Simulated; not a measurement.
BiRh: distorted cells

The calculation used an electronic-structure code, DFT PBE, scalar-relativistic, plane waves, PAW.

Settings: cutoff 420 eV, Γ-centred mesh 12×12×8 on the computed 4-atom cell, Gaussian smearing of 0.10 eV; no spin polarisation.

Reference cell:

```xyz
4
Lattice="4.0940 0.0000 0.0000 -2.0470 3.5455 0.0000 0.0000 0.0000 5.6630" Properties=species:S:1:pos:R:3 pbc="T T T"
Bi    0.0000    2.3637    1.4158
Bi    2.0470    1.1818    4.2473
Rh    0.0000    0.0000    0.0000
Rh    0.0000    0.0000    2.8315
```

Each variant moves atoms of this cell by the vectors given, if any (Å), and then applies a symmetric strain (tensor components, Cartesian axes). The reference cell isn't relaxed at this level. Energies are per atom at zero smearing, counted from the lowest variant. Pressure is positive in compression.

1. strain (xx yy zz yz xz xy, %) -4.42 -4.42 -2.92 0.00 0.00 0.00
2. strain (xx yy zz yz xz xy, %) 1.33 1.33 7.33 0.00 0.00 0.00
3. strain (xx yy zz yz xz xy, %) 1.26 1.26 -4.74 0.00 0.00 0.00

```json
{"result": "A", "ΔE (meV/atom)": "0.0", "P (GPa)": "-4.80"}
{"result": "B", "ΔE (meV/atom)": "26.4", "P (GPa)": "10.61"}
{"result": "C", "ΔE (meV/atom)": "226.9", "P (GPa)": "29.58"}
```

Which variant gave which result?

A is 2, B is 3, C is 1. The pressure falls as the cell grows: from the smallest volume to the largest the variants are 1, 3, 2.

Spin–orbit coupling is left out, which can shift energies with elements as heavy as these.

Run times: 3 timed runs behind this (PBE single point; inputs of 4 atoms) took 11 to 18 s of wall time each, on one thread (processor not recorded). The program was a development build.
